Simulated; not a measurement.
The system is SrHg.

```
Hg Sr
1.0
     3.95500    0.00000    0.00000
     0.00000    3.95500    0.00000
     0.00000    0.00000    3.95500
Hg Sr
1 1
Direct
  0.00000 0.00000 0.00000
  0.50000 0.50000 0.50000
```

| Quantity | Value |
| --- | --- |
| Program | unnamed code |
| Task | single point |
| Functional | PBE |
| Potentials or basis | built-in PAW |
| Cutoff | 420 eV (not typed: the program's choice for these potentials) |
| k mesh | 7 × 7 × 7 |
| Occupations | fermi-dirac, width 0.05 eV |
| Spin | no spin polarisation |

On this cell: pressure 1.7 GPa; largest force zero by symmetry; band gap on the k mesh none (metal or under the smearing width).

The same run follows on a disturbed copy (atoms moved at random, drawn with an rms of 0.05 Å):

```
CELL_PARAMETERS angstrom
3.95500 0.00000 0.00000
0.00000 3.95500 0.00000
0.00000 0.00000 3.95500
ATOMIC_POSITIONS crystal
Hg 0.00675 0.99827 0.99199
Sr 0.49379 0.50458 0.50306
```

Task: What changes?

Result: The energy (extrapolated to zero smearing) moves by +2.3 meV/atom; pressure 1.7 GPa; largest force 0.127 eV/Å; band gap on the k mesh none (metal or under the smearing width).

Forces on the atoms (eV/Å):
```
Hg  -0.091  0.044  0.078
Sr   0.091 -0.044 -0.078
```

Timing: of two timed runs behind this (PBE single point; inputs of 2 atoms), the shorter took 1.4 s of wall time and the longer 10 s, on 2 threads of Intel Xeon at 2.7 GHz. Launch command: `dft run input.yaml --threads 2 --pin off --max-ram 5120MiB --backend cpu --events-out ev --progress --plain --runs-dir out`. The hosts were shared, so the times are rough. The program was a development build.
